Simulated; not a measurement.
Crystal: LuSi2Rh2.

```xyz
5
Lattice="-2.0025 2.0025 4.9150 2.0025 -2.0025 4.9150 2.0025 2.0025 -4.9150" Properties=species:S:1:pos:R:3 pbc="T T T"
Lu    0.0000    0.0000    0.0000
Rh    2.0025    0.0000    2.4575
Rh    0.0000    2.0025    2.4575
Si    0.0000    0.0000    6.2715
Si    0.0000    0.0000    3.5585
```

Base run:

* Program: an electronic-structure code
* Functional: PBEsol
* Potentials or basis: built-in PAW
* Cutoff: 420 eV (not typed: the program's choice for these potentials)
* k mesh: 7 × 7 × 7
* Occupations: fermi-dirac, width 0.05 eV
* Spin: spin-orbit coupling, no magnetisation

Its results: band gap on the k mesh none (metal or under the smearing width); pressure 6.1 GPa; largest force 3.240 eV/Å.

**Question.** The run is repeated on the same cell with these changes: functional from PBEsol to LDA. What comes out?

**Answer.** Band gap on the k mesh none (metal or under the smearing width); pressure 1.9 GPa; largest force 2.991 eV/Å.

LDA binds more tightly than PBEsol, so the same cell stands under less pressure.

Caveats: the PAW data sets come from PBE, with cores solved anew for the run's functional, which leaves a small shift of forces and pressure; forces of over 1 eV/Å show positions far from the minimum, so gaps and moduli don't describe the material at rest.

Wall times with 5 atoms in the input: PBEsol band structure with spin-orbit coupling, 63 s; LDA band structure with spin-orbit coupling, 73 s. They ran on 2 threads of AMD EPYC 9R45 (Zen 5). This isn't a like-for-like benchmark. The hosts were shared, so the times are rough. The program was a development build.
